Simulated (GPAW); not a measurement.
KAlO3:

```
CELL_PARAMETERS angstrom
3.86701 0.00000 0.00000
0.00000 3.86701 0.00000
0.00000 0.00000 3.86701
ATOMIC_POSITIONS crystal
K 0.00000 0.00000 0.00000
Al 0.50000 0.50000 0.50000
O 0.00000 0.50000 0.50000
O 0.50000 0.00000 0.50000
O 0.50000 0.50000 0.00000
```

The cell comes from a database or a generator and needn't be the stable form of this composition.

* Program: GPAW 26.7.0
* Task: relaxation of cell and atoms
* Functional: PBEsol
* Dispersion: D4
* Potentials or basis: PAW data sets generated in the run's folder for this functional
* Cutoff: 800 eV
* Basis: pw
* k mesh: 7 × 7 × 7
* Occupations: fermi-dirac, width 0.05 eV
* Spin: no spin polarisation

At the start: pressure -6.5 GPa; volume 11.57 Å³/atom.

Task: How do energy, volume and symmetry change on relaxing?

Result: Over 4 steps the energy falls by 12.3 meV/atom and the volume is 10.97 Å³/atom (-5.2 %); space group Pm-3m (No. 221, to 0.05 Å).

Step by step:
```csv
step,energy change (eV),largest force (eV/Å),pressure (GPa),volume (Å³)
1,0.0000,0.0000,-6.46,57.83
2,-0.0088,0.0000,-6.03,57.60
3,-0.0611,0.0000,0.48,54.63
4,-0.0616,0.0000,-0.03,54.83
```

Final structure:
```yaml
crystal:
  lattice:
    - [3.79908, 0.00000, 0.00000]
    - [0.00000, 3.79908, 0.00000]
    - [0.00000, 0.00000, 3.79908]
  atoms:
    - { symbol: K, position: [0.00000, 0.00000, 0.00000] }
    - { symbol: Al, position: [0.50000, 0.50000, 0.50000] }
    - { symbol: O, position: [0.00000, 0.50000, 0.50000] }
    - { symbol: O, position: [0.50000, 0.00000, 0.50000] }
    - { symbol: O, position: [0.50000, 0.50000, 0.00000] }
```

Caveat: the real-space grid changes only in steps as the cell moves; pairwise dispersion overbinds metals, which lowers pressure and volume.

The PBEsol+D4 cell relaxation behind this (5 atoms in its input) needed 88 s on one thread of Arm Neoverse V2. The host was shared, so the time is rough.
